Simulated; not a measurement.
# One structure, 3 elements: CdF2, CdCl2, CdI2

Plane-wave DFT with scalar-relativistic PAW potentials, cutoff 420 eV, Γ-centred meshes chosen by cell and gap, Gaussian smearing with energies taken to zero width. Every cell was relaxed (cell and atoms) in a run of its own, within the symmetry of its start. Functional: PBE.

All members share space group Fm-3m and the same sites; only the element on one set of sites changes (F, Cl, I). Members needn't be the stable form of their composition. Energies over the elements, where given, are against the elements' standard states in the same functional (H₂, N₂, O₂ and halogens uncorrected, Hg as a solid). The first member:

Space group Fm-3m (No. 225). a = 5.481 Å, b = 5.481 Å, c = 5.481 Å, α = 90.00°, β = 90.00°, γ = 90.00°
```csv
atom,site,symmetry,x,y,z
Cd,4a,m-3m,0.0000,0.0000,0.0000
F,8c,-43m,0.2500,0.7500,0.7500
```

```csv
compound,V (Å³/atom),a (Å),gap on mesh (eV),energy over elements (eV/atom)
CdF2,13.72,5.481,2.92,-2.177
CdI2,37.36,7.653,0.00,-0.197
```

Task: Predict the member with Cl.

Result: V (Å³/atom) 23.85, a (Å) 6.590, gap on mesh (eV) 1.43, energy over elements (eV/atom) -0.912. Interpolating linearly in period between F and I would give 21.60 Å³/atom (9.4 % too small), with -1.517 eV/atom over the elements. Over the whole series the volume grows at each step down the group; a gap opens only for F, Cl (gaps under about 0.1 eV aren't resolved; a zero can be real, or an error of the semilocal functional, which closes small gaps); binding against the elements weakens. Less electronegative, larger anions gain less from charge transfer and lattice energy, in line with the weaker binding.

Spin-orbit coupling is left out, which matters for the bands of heavy elements.

Timing: 7 timed runs behind this (inputs of 2 to 4 atoms) took 3.8 to 39 s of wall time each (median 11 s), on 1 to 4 threads of Arm Neoverse V1 or Intel Xeon at 2.5 GHz (Skylake/Cascade Lake), where recorded. Launch command of the longest: `dft run input.yaml --threads 1 --pin off --max-ram 2560MiB --backend cpu --events-out ev --progress --plain --runs-dir out`. Some hosts were shared, and the program was a development build.
